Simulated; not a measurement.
Crystal: YSe.

```
CELL_PARAMETERS angstrom
0.00000 2.85150 2.85150
2.85150 0.00000 2.85150
2.85150 2.85150 0.00000
ATOMIC_POSITIONS crystal
Y 0.50000 0.50000 0.50000
Se 0.00000 0.00000 0.00000
```

```yaml
Program: an electronic-structure code
Task: relaxation of cell and atoms
Functional: PBEsol
Dispersion: D4
Potentials_or_basis: built-in PAW
Cutoff: "420 eV (not typed: the program's choice for these potentials)"
k_mesh: 8 × 8 × 8
Occupations: fermi-dirac, width 0.05 eV
Spin: no spin polarisation
```

At the start: volume 23.19 Å³/atom.

Task: How do energy, volume and symmetry change on relaxing?

Result: It ends after 4 steps and the volume is 22.67 Å³/atom (-2.2 %); space group Fm-3m (No. 225, to 0.05 Å).

The path:
```csv
step,energy change (eV),largest force (eV/Å),volume (Å³)
1,0.0000,0.0000,46.37
2,-0.0063,0.0000,45.40
3,-0.0063,0.0000,45.35
4,-0.0062,0.0000,45.35
```

Final structure:
```cif
data_structure
_symmetry_space_group_name_H-M 'P 1'
_symmetry_Int_Tables_number 1
_cell_length_a 4.0028
_cell_length_b 4.0028
_cell_length_c 4.0028
_cell_angle_alpha 60.000
_cell_angle_beta 60.000
_cell_angle_gamma 60.000
_cell_volume 45.35
loop_
_atom_site_label
_atom_site_type_symbol
_atom_site_fract_x
_atom_site_fract_y
_atom_site_fract_z
_atom_site_occupancy
Y1 Y 0.50000 0.50000 0.50000 1
Se1 Se 0.00000 0.00000 0.00000 1
```

Caveat: the plane-wave basis is chosen anew once the cell has moved, so the energies of steps on either side of that aren't comparable; pairwise dispersion overbinds metals, which lowers pressure and volume; the PAW data sets come from PBE, with cores solved anew for the run's functional, which leaves a small shift of forces and pressure.

Run time: the PBEsol+D4 cell relaxation behind this (2 atoms in its input) took 2.3 s on 2 threads of Intel Xeon 6975P-C (Granite Rapids), with a peak memory of 0.4 GiB. Launch command: `dft run input.yaml --threads 2 --pin off --max-ram 5632MiB --backend cpu --events-out ev --progress --plain --runs-dir out`. The host was shared with other jobs. The program was a development build.
